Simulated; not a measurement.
# AgO (P2_1/c): the band gap by level of theory

All numbers come from a plane-wave code. The values are computed, non-magnetic, and not measurements.

Structure: an 8-atom cell of AgO (P2_1/c) from a materials database, at its r2SCAN minimum. Space group P2_1/c (No. 14), monoclinic; a = 5.786 Å, b = 3.535 Å, c = 5.531 Å, β = 106.9° in the conventional setting, 13.53 Å³ an atom. Around Ag lie 2 O at 2.13 Å; around Ag lie 4 O at 2.03 Å; around O lie 3 Ag at 2.03–2.13 Å.

On this one geometry the levels give:
```
  level  k mesh  gap (eV)      kind                       edges  least direct gap (eV)        rough cost
PBE+SOC   6×8×6      0.06  indirect  Γ → (0.266, 0.161, -0.346)                   0.39  100 core-seconds
 r2SCAN   6×8×6      0.18  indirect  E → (0.266, 0.161, -0.346)                   0.46   30 core-seconds
  HSE06   4×4×4      0.88  indirect  E → (0.266, 0.161, -0.346)                   1.09    4 core-minutes
```
All runs use a smearing of 0.02 eV.
Wave cutoffs: 420 eV, 500 eV (r2SCAN).
Points off the special ones are mesh points or PBE's searched band edges, reused at the other levels. PBE's own run along the path (0.11 eV) came before the search for the edges and missed one, so it isn't listed.
Costs come from shared machines and give only the order. The runs had 4 threads of AMD EPYC 9R45 96-Core Processor (Zen 5), with other jobs on the host.

With HSE06 the valence top lies at E and the conduction bottom at k = (0.266, 0.161, -0.346), 0.88 eV higher; the smallest vertical gap, at Γ–A (0.50 of the way from Γ), is 1.09 eV.

Among these functionals the gap stays indirect.

Only the levels marked +SOC include spin-orbit coupling.

Coordinates of k points refer to the reciprocal vectors of the primitive cell of the runs.

The meshes of the hybrids are coarse, so their gaps aren't converged to the digits shown.
